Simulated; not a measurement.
**AlAgTe2, settings compared**

Input:

```yaml
crystal:
  lattice:
    - [0.0, 6.315915, 0.0]
    - [6.315915, 0.0, 0.0]
    - [3.157957, 3.157957, -5.93371]
  atoms:
    - { symbol: Al, position: [0.5, 0.5, 0.0] }
    - { symbol: Al, position: [0.25, 0.75, 0.5] }
    - { symbol: Ag, position: [0.0, 0.0, 0.0] }
    - { symbol: Ag, position: [0.75, 0.25, 0.5] }
    - { symbol: Te, position: [0.375, 0.385, 0.75] }
    - { symbol: Te, position: [0.615, 0.125, 0.25] }
    - { symbol: Te, position: [0.875, 0.865, 0.75] }
    - { symbol: Te, position: [0.135, 0.625, 0.25] }
  symmetry: { tolerance: 0.0003 }
kpoints:
  mp_grid: { grid: [3, 3, 3], shift: [0, 0, 0] }
magnetization:
  spin_polarized: false
scf:
  occupations: { method: fermi_dirac }
hamiltonian:
  pseudopotentials: { kind: paw }
  xc: pbe
basis:
  ecutwfc: 420
output:
  forces: true
  stress: true
  eigenvalues: true
```

Launch command:

```bash
dft run input.yaml --threads 1 --pin off --max-ram 2560MiB --backend cpu --events-out ev --progress --plain --runs-dir out
```

Origin of the cell: a database entry, scaled a little.

The smearing width isn't typed, so it takes its default of 0.1 eV.

Output of this run (shortened):

```
SCF iter   1: F=—  HF=-44178.604318 eV  Δρ=7.01e-4  dr2=1.42e-3  defer=1
SCF iter   2: F=—  HF=-44178.606004 eV  Δρ=3.97e-4  dr2=3.98e-4  defer=1
SCF iter   3: F=—  HF=-44178.606220 eV  Δρ=1.73e-4  dr2=8.09e-5  defer=1
SCF iter   4: F=—  HF=-44178.606270 eV  Δρ=3.87e-5  dr2=6.89e-6  defer=1
SCF iter   5: F=—  HF=-44178.606276 eV  Δρ=2.21e-5  dr2=1.53e-6  defer=1
SCF iter   6: F=—  HF=-44178.606277 eV  Δρ=6.66e-6  dr2=1.83e-7  defer=1
SCF iter   7: F=-44178.606277 eV  HF=-44178.606277 eV  Δρ=1.94e-6  dr2=1.46e-8
SCF 1 converged in 7 iterations: F = -44178.606277 eV  dr2 = 1.46e-8
SCF converged after 7 iterations
Free energy (F): -44178.606277 eV
Harris-Foulkes:  -44178.606277 eV  (|F-HF|=6.11e-10)
Internal energy: -44178.605772 eV  (E = F + TS)
E sigma→0 (E₀):  -44178.606024 eV
Entropy (-TS):   -0.000506 eV (-0.063 meV/atom)
Fermi energy:    8.300309 eV
--- Per-component energies (eV) ---
  E_band       = -1888.451308
  E_kinetic    = 1824.694355
  E_local      = -13565.565188  (includes V_loc(G=0)·N_el)
  E_nonlocal   = -1057.080249
  E_hartree    = 7104.917309
  E_xc         = -945.284549
  E_vxc        = -943.003526  (∫ρ·V_xc dr)
  E_paw        = -27392.636906  (= ΣΔE_a)
  E_vpaw       = -2357.342128  (= ΣTr[D̂ρ^β])
  E_aug_tail   = -0.000094  (compensation charges beyond the density's cutoff)
  E_ewald      = -10147.650449
  E_smearing   = -0.000506  (= −TS)
  Σ components = -44178.606277   (vs F -44178.606277, Δ=0.00e0)
--- Forces (eV/Å), atoms counted from 1 ---
  atom   1  Al     0.000000     0.000000    -0.000000
  atom   2  Al     0.000000     0.000000    -0.000000
  atom   3  Ag     0.000000     0.000000    -0.000000
  atom   4  Ag     0.000000     0.000000    -0.000000
  atom   5  Te     0.487076    -0.000000    -0.000000
  atom   6  Te     0.000000    -0.487076     0.000000
  atom   7  Te    -0.487076     0.000000     0.000000
  atom   8  Te    -0.000000     0.487076    -0.000000
  max |Σ_I F_I| component: 1.22e-16 eV/Å
--- Stress (GPa, compression-positive) ---
        2.689660       0.000000       0.000000
        0.000000       2.689660       0.000000
        0.000000       0.000000       3.100424
  P = ⅓ Tr σ = 2.8266 GPa (28.266 kbar)
```

The same input was run again with these changes:

1. `basis.ecutwfc` 420 → "250 eV"
2. `scf.occupations.method` fermi_dirac → tetrahedron; `scf.initial_density.chi_scale` default → 0.0
3. `scf.eigensolver.kind` default → davidson
4. `basis.ecutwfc` 420 → "58.8 Ry"

| run | end | SCF iterations | P (GPa) | max force component (eV/Å) | moment (μB) | ΔE(σ→0) (meV/atom) |
| --- | --- | --- | --- | --- | --- | --- |
| base | converged | 7 | 2.83 | 0.487 | – | 0 |
| 1 | converged | 7 | 3.03 | 0.541 | – | 795.68 |
| 2 | converged | 8 | 2.83 | 0.487 | – | -0.02 |
| 3 | converged | 6 | 2.83 | 0.487 | – | 0.00 |
| 4 | converged | 7 | 2.82 | 0.487 | – | -1.31 |

Energies are compared only where functional, datasets, charge and starting cell are the same.

Not properties of the system: run 1 (too coarse or loose: `basis.ecutwfc` = "250 eV").

Caveats of the base run: no spin-orbit coupling, though heavy elements are present.

Run 1: the cutoff lies below the datasets' advice.
Run 2: forces and stress under tetrahedra may miss the slope of the energy.

The base run took 9.1 s on 1 thread of Arm Neoverse V1, on a shared host, peak memory 0.44 GiB, from the program's own first density.
